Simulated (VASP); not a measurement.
# Fe (P6_3/mmc) in VASP: band structure with PBEsol

Aim: the band structure of Fe with PBEsol.

Everything below comes from runs of VASP 6.6.1. Logs are shortened: lines on timing, memory, paths and dates and some standing lists are left out, and cuts for length are marked.

### Step 1. Starting point

It takes space group P6_3/mmc (No. 194, hexagonal). Conventional cell: a = 2.425 Å, b = 2.425 Å, c = 3.844 Å, α = 90.00°, β = 90.00°, γ = 120.00°. Fe (site symmetry -6m2) has 12 Fe at 2.38 to 2.43 Å as nearest neighbours.

This isn't the form of Fe at room conditions, which is bcc.

### Step 2. Band structure, PBEsol

INCAR reads:

```
SYSTEM = Fe
PREC = Accurate
ENCUT = 520
EDIFF = 1E-6
ISMEAR = 0
SIGMA = 0.03
LREAL = .FALSE.
LASPH = .TRUE.
NELM = 80
ALGO = Normal
ISIF = 2
LWAVE = .FALSE.
LCHARG = .FALSE.
LMAXMIX = 4
GGA = PS
NBANDS = 15
ICORELEVEL = 1
```

KPOINTS reads:

```
regular mesh
0
G
  12 12 7
  0 0 0
```

POSCAR reads:

```
Fe                                      
1.0
    2.4253573179      0.0000000000      0.0000000000
   -1.2126786540      2.1004210508      0.0000000000
    0.0000000000      0.0000000000      3.8440695377
  Fe            
     2
Direct
     0.3333333300000021    0.6666666699999979    0.2500000000000000
     0.6666666699999979    0.3333333300000021    0.7500000000000000
```

KPOINTS_OPT reads:

```
explicit points
141
Reciprocal
 0.0000000000  0.0000000000  0.0000000000 1
 0.0357142857  0.0000000000  0.0000000000 1
 0.0714285714  0.0000000000  0.0000000000 1
 0.1071428571  0.0000000000  0.0000000000 1
 0.1428571429  0.0000000000  0.0000000000 1
 0.1785714286  0.0000000000  0.0000000000 1
[... 133 lines left out ...]
 0.5000000000  0.0000000000  0.5000000000 1
 0.5000000000  0.0000000000  0.0000000000 1
```

Potentials or basis: VASP PAW PBE potentials, release 64 (Fe).

Command:

```bash
cat potpaw_PBE.64/Fe/POTCAR > POTCAR
mpirun -np 1 vasp_std > vasp.out
```

OUTCAR:

```text
SYSTEM = Fe
   PREC = Accurate
   ENCUT = 520
   EDIFF = 1E-6
   ISMEAR = 0
   LREAL = .FALSE.
   LASPH = .TRUE.
   NELM = 80
   ISIF = 2
   GGA = PS

 ion  position               nearest neighbor table
   1  0.333  0.667  0.250-   2 2.38   2 2.38   2 2.38   2 2.38   2 2.38   2 2.38
   2  0.667  0.333  0.750-   1 2.38   1 2.38   1 2.38   1 2.38   1 2.38   1 2.38

  LATTYP: Found a hexagonal cell.
 ALAT       =     2.4253573179
 C/A-ratio  =     1.5849497760

  Lattice vectors:

 A1 = (   2.4253573179,   0.0000000000,   0.0000000000)
 A2 = (  -1.2126786540,   2.1004210508,   0.0000000000)
 A3 = (   0.0000000000,   0.0000000000,   3.8440695377)

Analysis of symmetry for initial positions (statically):
=====================================================================
 Subroutine PRICEL returns:
 Original cell was already a primitive cell.

 Routine SETGRP: Setting up the symmetry group for a
 hexagonal supercell.

 Subroutine GETGRP returns: Found 24 space group operations
 (whereof 12 operations were pure point group operations)
 out of a pool of 24 trial point group operations.

The static configuration has the point symmetry D_3d.
 The point group associated with its full space group is D_6h.

Analysis of symmetry for dynamics (positions and initial velocities):
=====================================================================
 Subroutine PRICEL returns:
 Original cell was already a primitive cell.

 Routine SETGRP: Setting up the symmetry group for a
 hexagonal supercell.

 Subroutine GETGRP returns: Found 24 space group operations
 (whereof 12 operations were pure point group operations)
 out of a pool of 24 trial point group operations.

The dynamic configuration has the point symmetry D_3d.
 The point group associated with its full space group is D_6h.

 Subroutine INISYM returns: Found 24 space group operations
 (whereof 12 operations are pure point group operations),
 and found     1 'primitive' translations

----------------------------------------------------------------------------------------

                                     Primitive cell

  volume of cell :      19.5827

  direct lattice vectors                    reciprocal lattice vectors
     2.425357318  0.000000000  0.000000000     0.412310381  0.238047509  0.000000000
    -1.212678654  2.100421051  0.000000000     0.000000000  0.476095019  0.000000000
     0.000000000  0.000000000  3.844069538     0.000000000  0.000000000  0.260140976

  length of vectors
     2.425357318  2.425357316  3.844069538     0.476095019  0.476095019  0.260140976

  position of ions in fractional coordinates (direct lattice)
     0.333333330  0.666666670  0.250000000
     0.666666670  0.333333330  0.750000000

  ion indices of the primitive-cell ions
   primitive index   ion index
                 1           1
                 2           2

----------------------------------------------------------------------------------------

 KPOINTS: regular mesh

Automatic generation of k-mesh.
 Grid dimensions read from file:
 generate k-points for:   12   12    7

 Generating k-lattice:

  Cartesian coordinates                     Fractional coordinates (reciprocal lattice)
     0.034359198  0.019837292  0.000000000     0.083333333 -0.000000000  0.000000000
     0.000000000  0.039674585  0.000000000     0.000000000  0.083333333  0.000000000
     0.000000000  0.000000000  0.037162997     0.000000000  0.000000000  0.142857143

  Length of vectors
     0.039674585  0.039674585  0.037162997

  Shift w.r.t. Gamma in fractional coordinates (k-lattice)
     0.000000000  0.000000000  0.000000000

 Subroutine IBZKPT returns following result:
 ===========================================

 Found     76 irreducible k-points:

 Following reciprocal coordinates:
            Coordinates               Weight
  0.000000  0.000000  0.000000      1.000000
  0.083333  0.000000  0.000000      6.000000
  0.166667 -0.000000  0.000000      6.000000
  0.250000 -0.000000  0.000000      6.000000
  0.333333  0.000000  0.000000      6.000000
  0.416667  0.000000  0.000000      6.000000
[... 16 lines left out ...]
  0.250000 -0.000000  0.142857     12.000000
  0.333333  0.000000  0.142857     12.000000
 [... further k-points ...]
   k-points           NKPTS =     76   k-points in BZ     NKDIM =     76   number of bands    NBANDS=     15
   number of dos      NEDOS =    301   number of ions     NIONS =      2
   total plane-waves  NPLWV =   9720
   dimension x,y,z NGX =    18 NGY =   18 NGZ =   30
   dimension x,y,z NGXF=    36 NGYF=   36 NGZF=   60
   ions per type =               2
   NGX,Y,Z   is equivalent  to a cutoff of  12.34, 12.34, 12.97 a.u.
   NGXF,Y,Z  is equivalent  to a cutoff of  24.68, 24.68, 25.95 a.u.
 SYSTEM =  Fe
   PREC   = accura    normal or accurate (medium, high low for compatibility)
   ISTART =      0    job   : 0-new  1-cont  2-samecut
   ICHARG =      2    charge: 1-file 2-atom 10-const
   ISPIN  =      1    spin polarized calculation?
   LNONCOLLINEAR =      F non collinear calculations
   LSORBIT =      F    spin-orbit coupling
   LASPH  =      T    aspherical Exc in radial PAW
   ENCUT  =  520.0 eV  38.22 Ry    6.18 a.u.   4.51  4.51  7.15*2*pi/ulx,y,z
   NELM   =     80;   NELMIN=  2; NELMDL= -5     # of ELM steps
   EDIFF  = 0.1E-05   stopping-criterion for ELM
   LREAL  =      F    real-space projection
   EDIFFG = 0.1E-04   stopping-criterion for IOM
   NSW    =      0    number of steps for IOM
   IBRION =     -1    ionic relax: 0-MD 1-quasi-New 2-CG
   NFREE  =      0    steps in history (QN), initial steepest desc. (CG)
   ISIF   =      2    stress and relaxation
   ISYM   =      2    0-nonsym 1-usesym 2-fastsym
   POTIM  = 0.5000    time-step for ionic-motion
   TEBEG  =    0.0;   TEEND  =   0.0 temperature during run
   PSTRESS=    0.0 pullay stress
   NELECT =      16.0000    total number of electrons
   NUPDOWN=      -1.0000    fix difference up-down
   EMIN   =  10.00;   EMAX   =-10.00  energy-range for DOS
   EFERMI =   0.00;   METHOD = LEGACY
   ISMEAR =     0;   SIGMA  =   0.03  broadening in eV -4-tet -1-fermi 0-gaus
   EFERMI_NEDOS =   21; number of points for ismear=-14 and -15
   IALGO  =     38    algorithm
   IMIX   =      4    mixing-type and parameters
     AMIX     =   0.40;   BMIX     =  1.00
     AMIX_MAG =   1.60;   BMIX_MAG =  1.00
  volume/ion in A,a.u.               =       9.79        66.08
  Fermi-wavevector in a.u.,A,eV,Ry     =   1.530466  2.892162 31.869287  2.342326
  Thomas-Fermi vector in A             =   2.637945
   LORBIT       =      0    0 simple, 1 ext, 2 COOP (PROOUT), +10 PAW based schemes
   GGA     = PS    functional components
   LHFCALC =     F    Hartree Fock is set to
   AEXX    =    0.0000 exact exchange contribution
   IVDW    =     0    specifies the selected vdW correction
   LEPSILON=     F    determine dielectric tensor
   LRPA    =     F    only Hartree local field effects (RPA)
 non-spin polarized calculation
 Gauss-broadening in eV      SIGMA  =   0.03
  energy-cutoff  :      520.00
  volume of cell :       19.58
 maximum number of plane-waves:       542
   NGX =  9   NGY =  9   NGZ = 15

 number of electron      16.0000007 magnetization

 Free energy of the ion-electron system (eV)
  ---------------------------------------------------
  ext. energy  EPLUGINS =         0.00000000
  ---------------------------------------------------
  free energy    TOTEN  =       -17.87414954 eV

  energy without entropy =      -17.87277100  energy(sigma->0) =      -17.87346027

 the core state eigenenergies are
   1-  1s  -6985.3513  2s   -806.5961  2p   -685.3347  3s    -80.0294  3p    -46.0909

   2-  1s  -6985.3513  2s   -806.5961  2p   -685.3347  3s    -80.0294  3p    -46.0909

 E-fermi :   7.2516     XC(G=0): -14.1870

 val. band max:        7.2290293334   @ k =   0.3333   0.2500   0.2857
 cond. band min:       7.2574963266   @ k =   0.4167   0.0833   0.4286
 fundamental gap:      0.0284669932
 Fermi energy:         7.2515843847

 k-point     1 :       0.0000    0.0000    0.0000
  band No.  band energies     occupation
      1      -1.9881      2.00000
      2       2.0028      2.00000
      3       5.4511      2.00000
      4       5.4511      2.00000
      5       5.5710      2.00000
      6       5.9452      2.00000
      7       5.9452      2.00000
      8       6.3286      2.00000
      9       6.3286      2.00000
     10       7.6940      0.00000
     11       7.9706      0.00000
     12       7.9706      0.00000
     13      16.3333      0.00000
     14      29.4498      0.00000
     15      33.2184      0.00000

 k-point     2 :       0.0833    0.0000    0.0000
  band No.  band energies     occupation
      1      -1.7216      2.00000
      2       2.1773      2.00000
      3       5.1360      2.00000
      4       5.6051      2.00000
      5       5.8089      2.00000
      6       5.8882      2.00000
      7       6.0697      2.00000
      8       6.0801      2.00000
      9       6.2237      2.00000
     10       6.5885      2.00000
     11       8.0207      0.00000
     12       9.4807      0.00000
     13      16.3443      0.00000
     14      28.4061      0.00000
     15      31.0981      0.00000
[... 365 lines left out ...]
      3       3.9261      2.00000
      4       4.4567      2.00000
      5       5.3486      2.00000
      6       5.6994      2.00000
      7       6.0207      2.00000
      8       6.7452      2.00000
      9       6.9176      2.00000
     10       6.9438      2.00000
     11       8.1751      0.00000
     12      12.0183      0.00000
     13      18.1391      0.00000
     14      21.8787      0.00000
     15      27.1926      0.00000

 k-point    24 :       0.3333    0.0000    0.1429
  band No.  band energies     occupation
      1       1.4549      2.00000
      2       2.9225      2.00000
      3       3.4088      2.00000
      4       4.3718      2.00000
      5       5.4895      2.00000
      6       5.5185      2.00000
      7       6.0985      2.00000
      8       7.4072      0.00000
      9       7.5023      0.00000
     10       7.5951      0.00000
     11       8.2372      0.00000
     12      13.3183      0.00000
     13      17.9491      0.00000
     14      19.7336      0.00000
     15      24.6739      0.00000

 [... further k-points ...]

------------------------ aborting loop because EDIFF is reached ----------------------------------------

  FORCE on cell =-STRESS in cart. coord.  units (eV):
  Direction    XX          YY          ZZ          XY          YZ          ZX
  --------------------------------------------------------------------------------------
  -------------------------------------------------------------------------------------
  Total        0.0156577      0.0156577      0.0138708      0.0000000      0.0000000      0.0000000
  in kB        1.2810478      1.2810478      1.1348490      0.0000000      0.0000000      0.0000000
  external PRESSURE =       1.2323149 kB  Pullay stress =       0.0000000 kB

 VOLUME and BASIS-vectors are now :
 -----------------------------------------------------------------------------
  energy-cutoff  :      520.00
  volume of cell :       19.58
      direct lattice vectors                 reciprocal lattice vectors
     2.425357318  0.000000000  0.000000000     0.412310381  0.238047509  0.000000000
    -1.212678654  2.100421051  0.000000000     0.000000000  0.476095019  0.000000000
     0.000000000  0.000000000  3.844069538     0.000000000  0.000000000  0.260140976

 POSITION                                       TOTAL-FORCE (eV/Angst)
 -----------------------------------------------------------------------------------
     -0.00000      1.40028      0.96102         0.000000      0.000000      0.000000
      1.21268      0.70014      2.88305        -0.000000     -0.000000      0.000000
 -----------------------------------------------------------------------------------
    total drift:                                0.000000     -0.000000     -0.000000

  FREE ENERGIE OF THE ION-ELECTRON SYSTEM (eV)
  ---------------------------------------------------
  free  energy   TOTEN  =       -17.8741495432 eV

  energy  without entropy=      -17.8727709985  energy(sigma->0) =      -17.87346027
```

It took 34 s on 1 thread of Intel Xeon Platinum 8259CL at 2.50GHz (Skylake/Cascade Lake), shared host; peak memory 0.15 GiB.

What came out:

```yaml
Free_energy: -17.8741 eV
Pressure: 0.1 GPa
Band_gap_along_the_path: none (metal or under the smearing width)
```

Levels at the corners of the path, in eV from the Fermi level:
| point | band 6 | band 7 | band 8 | band 9 | band 10 | band 11 |
| --- | --- | --- | --- | --- | --- | --- |
| Γ | -1.31 | -1.31 | -0.92 | -0.92 | 0.44 | 0.72 |
| M | -1.67 | -1.18 | 0.84 | 1.08 | 1.11 | 2.77 |
| M | -1.67 | -1.18 | 0.84 | 1.08 | 1.11 | 2.77 |
| K | -2.18 | -0.84 | 0.60 | 0.60 | 0.84 | 5.82 |
| K | -2.18 | -0.84 | 0.60 | 0.60 | 0.84 | 5.82 |
| Γ | -1.31 | -1.31 | -0.92 | -0.92 | 0.44 | 0.72 |
| Γ | -1.31 | -1.31 | -0.92 | -0.92 | 0.44 | 0.72 |
| A | -1.92 | -1.92 | -1.92 | 0.30 | 0.30 | 0.30 |
| A | -1.92 | -1.92 | -1.92 | 0.30 | 0.30 | 0.30 |
| L | -0.72 | 0.07 | 0.07 | 0.98 | 0.98 | 2.53 |
| L | -0.72 | 0.07 | 0.07 | 0.98 | 0.98 | 2.53 |
| H | -2.39 | -0.79 | -0.79 | 0.75 | 0.75 | 7.20 |
| H | -2.39 | -0.79 | -0.79 | 0.75 | 0.75 | 7.20 |
| A | -1.92 | -1.92 | -1.92 | 0.30 | 0.30 | 0.30 |
| L | -0.72 | 0.07 | 0.07 | 0.98 | 0.98 | 2.53 |
| M | -1.67 | -1.18 | 0.84 | 1.08 | 1.11 | 2.77 |
| K | -2.18 | -0.84 | 0.60 | 0.60 | 0.84 | 5.82 |
| H | -2.39 | -0.79 | -0.79 | 0.75 | 0.75 | 7.20 |

Core levels (eV, on the scale of the bands):
| atom | levels |
| --- | --- |
| 1 Fe | 1s -6985.4, 2s -806.6, 2p -685.3, 3s -80.0, 3p -46.1 |
| 2 Fe | 1s -6985.4, 2s -806.6, 2p -685.3, 3s -80.0, 3p -46.1 |

Caveat: the PAW data sets were made with another functional, which shifts forces and pressure a little; the run has no spin polarisation. Spin polarisation is off, so any magnetic state and its effect on volume and gap are missing.
